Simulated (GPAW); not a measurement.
NaCl:

```
Cl Na
1.0
     3.50219    0.00000    0.00000
     0.00000    3.50219    0.00000
     0.00000    0.00000    3.50219
Cl Na
1 1
Direct
  0.50000 0.50000 0.50000
  0.00000 0.00000 0.00000
```

Measurements of this composition are mostly on another form, of space group No. 225.

```yaml
Program: GPAW 26.7.0
Task: relaxation of cell and atoms
Functional: PBE
Dispersion: D3M(BJ)
Potentials_or_basis: GPAW PAW data sets (gpaw-data 1.2.1)
Cutoff: 800 eV
Basis: pw
k_mesh: 8 × 8 × 8
Occupations: fermi-dirac, width 0.05 eV
Spin: no spin polarisation
```

At the start: pressure -5.0 GPa; volume 21.48 Å³/atom.

Question: Where does the relaxation end?

Answer: Over 5 steps the energy falls by 63.2 meV/atom and the volume is 18.06 Å³/atom (-15.9 %); space group Pm-3m (No. 221, to 0.05 Å).

The path:
| step | energy change (eV) | largest force (eV/Å) | pressure (GPa) | volume (Å³) |
| --- | --- | --- | --- | --- |
| 1 | 0.0000 | 0.0000 | -5.04 | 42.96 |
| 2 | -0.0188 | 0.0000 | -4.78 | 42.34 |
| 3 | -0.1142 | 0.0000 | 2.35 | 34.39 |
| 4 | -0.1258 | 0.0000 | -0.47 | 36.49 |
| 5 | -0.1263 | 0.0000 | -0.03 | 36.12 |

Final structure:
```xyz
2
Lattice="3.3055 0.0000 0.0000 0.0000 3.3055 0.0000 0.0000 0.0000 3.3055" Properties=species:S:1:pos:R:3 pbc="T T T"
Cl    1.6527    1.6527    1.6527
Na    0.0000    0.0000    0.0000
```

Caveat: the real-space grid changes only in steps as the cell moves; the volume moved by over 15 % at a fixed basis, so the end points are rough.

Time and hardware: the GPAW run behind this (2 atoms in its input) took 62 s (wall time) on one thread of Arm Neoverse V2. The host was shared with other jobs, which can slow a run.
